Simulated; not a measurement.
Molecular dynamics on a 1×1×1 supercell (4 atoms) of HgBr (I4/mmm), relaxed with r2SCAN+rVV10. Forces come from PBEsol: a Langevin thermostat at fixed volume, 200 K, steps of 3 fs. Classical nuclei, no spin polarisation; a few dozen steps show the first response, not equilibrium.

```yaml
crystal:
  lattice:
    - [-2.3028695417, 2.3028695417, 5.630453223]
    - [2.3028695417, -2.3028695417, 5.630453223]
    - [2.3028695417, 2.3028695417, -5.630453223]
  atoms:
    - { symbol: Hg, position: [0.114459408, 0.114459408, 0.0] }
    - { symbol: Hg, position: [0.885540592, 0.885540592, 0.0] }
    - { symbol: Br, position: [0.3440044755, 0.3440044755, 0.0] }
    - { symbol: Br, position: [0.6559955245, 0.6559955245, 0.0] }
kpoints:
  mp_grid: { grid: [4, 4, 4] }
hamiltonian:
  xc: pbesol
scf:
  occupations: { method: fermi_dirac, width: 0.02 }
md:
  ensemble: nvt_langevin
  temperature: 200
  timestep: 3.0
  n_steps: 30
  initial_velocities: maxwell_boltzmann
  seed: 2978
```

Command: `dft run input.yaml --threads 4 --pin off --max-ram 3686MiB --backend cpu --events-out ev --progress --plain --runs-dir out`.

Q: It ran on 4 threads of Arm Neoverse V2, with other jobs on the host. About how long did it take, and what peak of host memory did it reach?

A: About 48 s, with a peak of 0.53 GiB.

```
step  t (fs)  T (K)  free energy F from step 0 (meV/atom)  kinetic energy (meV/atom)  largest force (eV/Å)
   0       0    150                                   0.0                       19.4                  0.15
   1       3    170                                   0.1                       22.0                  0.13
   2       6    149                                   0.3                       19.3                  0.15
   3       9    154                                   0.6                       20.0                  0.17
   4      12    140                                   0.9                       18.1                  0.18
   5      15    112                                   1.3                       14.5                  0.19
   6      18    119                                   1.8                       15.4                  0.22
   7      21    146                                   2.3                       18.9                  0.25
   8      24    151                                   3.0                       19.6                  0.26
   9      27    131                                   3.8                       17.0                  0.29
  10      30    145                                   4.7                       18.7                  0.33
  11      33    121                                   5.6                       15.7                  0.36
  12      36     99                                   6.4                       12.7                  0.38
  13      39     97                                   7.0                       12.5                  0.40
  14      42     92                                   7.6                       11.9                  0.41
  15      45    117                                   8.0                       15.2                  0.42
  16      48    111                                   8.5                       14.3                  0.43
  17      51     92                                   8.8                       11.8                  0.43
  18      54     76                                   9.1                        9.9                  0.42
  19      57     53                                   9.2                        6.8                  0.41
  20      60     70                                   9.1                        9.1                  0.40
  21      63     96                                   9.0                       12.3                  0.38
  22      66    109                                   9.0                       14.1                  0.36
  23      69     88                                   9.0                       11.4                  0.35
  24      72    130                                   9.1                       16.8                  0.33
  25      75    117                                   9.2                       15.1                  0.31
  26      78    127                                   9.3                       16.5                  0.29
  27      81    135                                   9.4                       17.4                  0.30
  28      84    113                                   9.4                       14.7                  0.31
  29      87    125                                   9.5                       16.1                  0.33
  30      90    162                                   9.8                       20.9                  0.34
```

The temperature starts at 150 K, is lowest at step 19 (53 K, 57 fs) and ends at 162 K. The atoms start on their lattice sites with kinetic energy alone, so much of it first passes into potential energy. The first value is 3/4 of the setting, since velocities are drawn without the motion of the centre of mass and T is counted over all atoms. By the last step the atoms have moved 0.11 Å in the root mean square, the drift of the whole cell taken out, 0.18 Å at most.

Positions (Å) and forces (eV/Å) at step 30:
```
Hg   0.019  -0.001   1.322     0.029   0.067  -0.182
Hg  -0.040  -0.051   9.966     0.059   0.052   0.216
Br   0.120   0.185   3.910    -0.177  -0.264  -0.126
Br   0.003  -0.001   7.379     0.089   0.146   0.092
```
